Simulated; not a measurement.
# Does relaxation matter for the field gradients of KCl with Ag replacing K?

Start: a supercell of KCl (rock salt type, Fm-3m) built from an entry of the Crystallography Open Database (COD), with all atoms left at the host's positions.

Space group Fm-3m (No. 225); a = 18.8788 Å.

| site | Wyckoff | site symmetry | x | y | z |
| --- | --- | --- | --- | --- | --- |
| Ag | 4a | m-3m | 0.0000 | 0.0000 | 0.0000 |
| K2 | 48h | m.m2 | 0.1667 | 0.1667 | 0.0000 |
| K5 | 32f | .3m | 0.3333 | 0.1667 | 0.1667 |
| K15 | 24e | 4m.m | 0.5000 | 0.5000 | 0.3333 |
| Cl28 | 32f | .3m | 0.1667 | 0.1667 | 0.1667 |
| Cl30 | 24e | 4m.m | 0.5000 | 0.5000 | 0.1667 |
| Cl32 | 48i | m.m2 | 0.5000 | 0.3333 | 0.3333 |
| Cl41 | 4b | m-3m | 0.5000 | 0.5000 | 0.5000 |

One atom of each set is listed; the run and its k-mesh use a cell of 54 atoms with edges of 13.35, 13.35, 13.35 Å.

Method: Kohn–Sham DFT, PBE, plane waves and PAW, scalar-relativistic, 420 eV cutoff, Γ-centred 2×2×2 k-points, Fermi–Dirac smearing 0.01 eV.

The largest force at the start is 0.34 eV/Å. Relaxing the ions at fixed cell moves them by 0.197 Å at most (atom 36, Cl) and 0.069 Å rms.

```tsv
site	moved (Å)	first shell before	first shell after	V_zz before (10²¹ V/m²)	η before
Ag	0.000	6 Cl at 3.15 Å	6 Cl at 2.95 Å	0.00	–
K2	0.037	6 Cl at 3.15 Å	6 Cl at 3.13–3.17 Å	0.063	0.87
K15	0.039	6 Cl at 3.15 Å	6 Cl at 3.15–3.30 Å	0.095	0.00
Cl28	0.003	6 K at 3.15 Å	6 K at 3.14–3.15 Å	-0.065	0.00
Cl30	0.197	5 K at 3.15 Å, 1 Ag at 3.15 Å	1 Ag at 2.95 Å, 5 K at 3.13–3.30 Å	3.65	0.00
Cl32	0.004	6 K at 3.15 Å	6 K at 3.15–3.17 Å	0.032	0.38
```

**Question.** How do the gradients change?

**Answer.** 

```json
{"site": "Ag", "V_zz after": "0.00", "η after": "–", "change of V_zz": "0.00"}
{"site": "K2", "V_zz after": "-0.39", "η after": "0.93", "change of V_zz": "–"}
{"site": "K15", "V_zz after": "0.54", "η after": "0.00", "change of V_zz": "+0.44"}
{"site": "Cl28", "V_zz after": "-0.094", "η after": "0.00", "change of V_zz": "-0.03"}
{"site": "Cl30", "V_zz after": "3.69", "η after": "0.00", "change of V_zz": "+0.04"}
{"site": "Cl32", "V_zz after": "0.34", "η after": "0.17", "change of V_zz": "+0.31"}
```

The largest change of V_zz along a kept axis is on K15, from 0.095 to 0.54. In per cent, |V_zz| changes by +1 on Cl (all sites that start above 0.5). On K2 the largest principal value lies along another axis in the second run, so the two V_zz can't be compared directly. Other sites with |V_zz| of 0.02 or less aren't listed.

The defect repeats with the cell of 54 atoms, so it feels its images: sites between two images don't show the values beside a lone defect, and zeros or small values of η there can come from the images' arrangement. Without spin–orbit coupling (the program notes it for Ag) the gradients can shift by some per cent, and by up to a factor of two, as the program warns.
Before: The neighbours have not yet relaxed around the defect (largest force 0.34 eV/Å), and relaxing can change the values around it severalfold.
After: The relaxation keeps the site symmetry m-3m of the start, so the impurity can't leave its site; a start off the site could end lower.

Of two timed runs behind this (inputs of 54 atoms), the shorter needed 48 s of wall time and the longer 2 min, on 4 threads of Arm Neoverse V2. Launch command: `dft run input.yaml --threads 4 --pin off --max-ram 8192MiB --backend cpu --events-out ev --progress --plain --runs-dir out`. The machines were shared, and the program was a development build.
